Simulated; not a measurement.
Input and command of a calculation (plane waves; scalar-relativistic PAW potentials unless the input names others):

```yaml
crystal:
  lattice:
    - [2.5411699037, 0.0, 0.0]
    - [-1.2705849519, 2.2007176919, 0.0]
    - [0.0, 0.0, 4.226855]
  atoms:
    - { symbol: B, position: [0.6666666667, 0.3333333333, 0.999724] }
    - { symbol: B, position: [0.3333333333, 0.6666666667, 0.499724] }
    - { symbol: "N", position: [0.6666666667, 0.3333333333, 0.625276] }
    - { symbol: "N", position: [0.3333333333, 0.6666666667, 0.125276] }
basis:
  ecutwfc: "400 K"
kpoints:
  mp_grid: { grid: [12, 12, 6] }
hamiltonian:
  xc: pbe
scf:
  occupations: { method: gaussian, width: 0.05 }
  max_iter: 80
output:
  forces: true
  eigenvalues: true
  stress: true
```

```bash
dft run input.yaml --threads 1 --pin off --max-ram 2560MiB --backend cpu --events-out ev --progress --plain --runs-dir out
```

Problem. What is wrong with this input?

Solution. The program refuses it, because of a cutoff in the wrong unit (basis.ecutwfc: 520.0 → "400 K"). With the sound run's settings it is accepted.

Abridged log:
```
Error: inconsistent input (basis.ecutwfc, kpoints): the smallest per-k basis holds n_pw = 0 plane waves (k-point 1, counted from 0 among those solved) but the deck needs at least 9 band(s) per channel, and no run solves more bands than the smallest per-k basis has plane waves; raise basis.ecutwfc until the smallest per-k basis, which caps the automatic band count, holds at least 9 plane waves
```